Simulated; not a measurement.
Tetragonal deformation path in Li3Bi

Computed with an electronic-structure code, DFT LDA, scalar-relativistic, plane waves, PAW. Cutoff 420 eV, Γ-centred 10×10×10 k-points, Gaussian smearing of 0.05 eV. Spin–orbit coupling is left out, which can shift energies with elements as heavy as these. No spin polarisation. Energies are free energies at this smearing, counted from the undisturbed cell; pressure is positive in compression.

The undisturbed cell (as given, not relaxed at this level; it stands at -2.0 GPa, and it needn't be the usual structure):

```yaml
crystal:
  lattice:
    - [0.00000, 3.34550, 3.34550]
    - [3.34550, 0.00000, 3.34550]
    - [3.34550, 3.34550, 0.00000]
  atoms:
    - { symbol: Li, position: [0.75000, 0.75000, 0.75000] }
    - { symbol: Li, position: [0.50000, 0.50000, 0.50000] }
    - { symbol: Li, position: [0.25000, 0.25000, 0.25000] }
    - { symbol: Bi, position: [0.00000, 0.00000, 0.00000] }
```

At fixed volume and fractional coordinates, lengths along (0.000, 0.000, 1.000) are scaled against those across it; ρ is that ratio over its starting value.

| ρ | ΔE (meV/atom) |
| --- | --- |
| 0.707 | 116.3 |
| 0.780 | 49.8 |
| 0.850 | 18.5 |
| 0.920 | 4.4 |
| 1.000 | 0.0 |
| 1.100 | 5.5 |
| 1.200 | 21.6 |
| 1.300 | 48.8 |
| 1.414 | 91.0 |

Q: Predict the pressure (GPa) at each point.

A:
```tsv
ρ	pressure (GPa)
0.707	0.2
0.780	-1.0
0.850	-1.6
0.920	-1.9
1.000	-2.0
1.100	-1.9
1.200	-1.6
1.300	-1.2
1.414	-0.8
```

Run times: 9 of the runs behind this (LDA single point; inputs of 4 atoms) needed 3.7 to 7.6 s of wall time each (median 7.1 s), on one thread (processor not recorded). Launch command: `dft run input.yaml --threads 1 --pin off --max-ram 1228MiB --backend cpu --events-out ev --progress --plain --runs-dir out`. The program was a development build.
